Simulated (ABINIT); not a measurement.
## PrS: single point with PBE

Crystal: PrS.

```
Pr S
1.0
     0.00000    2.86660    2.86660
     2.86660    0.00000    2.86660
     2.86660    2.86660    0.00000
Pr S
1 1
Direct
  0.00000 0.00000 0.00000
  0.50000 0.50000 0.50000
```

```
Program                                         : ABINIT 10.8.3 (patched build)
Task                                            : single point
Functional                                      : PBE
Potentials or basis                             : JTH PAW PBE v2.0
Cutoff                                          : 544 eV
k mesh                                          : 8 × 8 × 8
Occupations                                     : fermi-dirac, width 0.05 eV
Spin                                            : collinear spin, ferromagnetic start
Starting moments                                : [2.0, 0.0] μB
Fine-grid cutoff                                : 1088.46 eV
Exchange and correlation inside the PAW spheres : full angular mesh (pawxcdev 0, this build's default; the released program takes 1)
```

The pressure is -1.9 GPa. The band gap on the k mesh is none (metal or under the smearing width). The net moment is 0.16 μB per cell. The site moments are Pr +0.16; S -0.00 μB and the valence electrons inside the program's atomic spheres are Pr 10.17; S 3.61.

Levels at points of the mesh, in eV from the Fermi level:
Spin up:
```tsv
k point	band 5	band 6	band 7	band 8	band 9	band 10	band 11	band 12	band 13	band 14
(0.00, 0.00, 0.00)	-13.98	-3.18	-3.18	-3.18	-0.24	0.48	0.48	0.48	0.71	0.71
(0.50, 0.00, 0.00)	-12.52	-5.83	-4.62	-4.62	-0.21	0.07	0.07	0.12	0.43	0.43
(0.50, 0.50, 0.00)	-13.75	-3.79	-3.27	-3.27	-1.67	0.02	0.07	0.24	0.24	0.50
```
Spin down:
| k point | band 5 | band 6 | band 7 | band 8 | band 9 | band 10 | band 11 | band 12 | band 13 | band 14 |
| --- | --- | --- | --- | --- | --- | --- | --- | --- | --- | --- |
| (0.00, 0.00, 0.00) | -13.98 | -3.14 | -3.14 | -3.14 | 0.24 | 0.24 | 0.24 | 0.44 | 0.44 | 0.44 |
| (0.50, 0.00, 0.00) | -12.52 | -5.83 | -4.62 | -4.62 | -0.03 | -0.03 | 0.25 | 0.29 | 0.57 | 0.57 |
| (0.50, 0.50, 0.00) | -13.75 | -3.78 | -3.28 | -3.28 | -1.64 | 0.03 | 0.23 | 0.23 | 0.51 | 0.80 |

It took 100 s on 1 thread of Arm Neoverse V2, with other jobs on the host, peak memory 0.2 GiB.

Caveat: the magnetic or orbital state may not be the lowest; spin-orbit coupling is left out, which moves the levels of the heavy elements; without U or exact exchange the f levels are misplaced, which can close gaps and shift moments and volumes. With open d or f shells a metallic result of PBE can be an artefact of self-interaction; +U or a hybrid may open a gap.
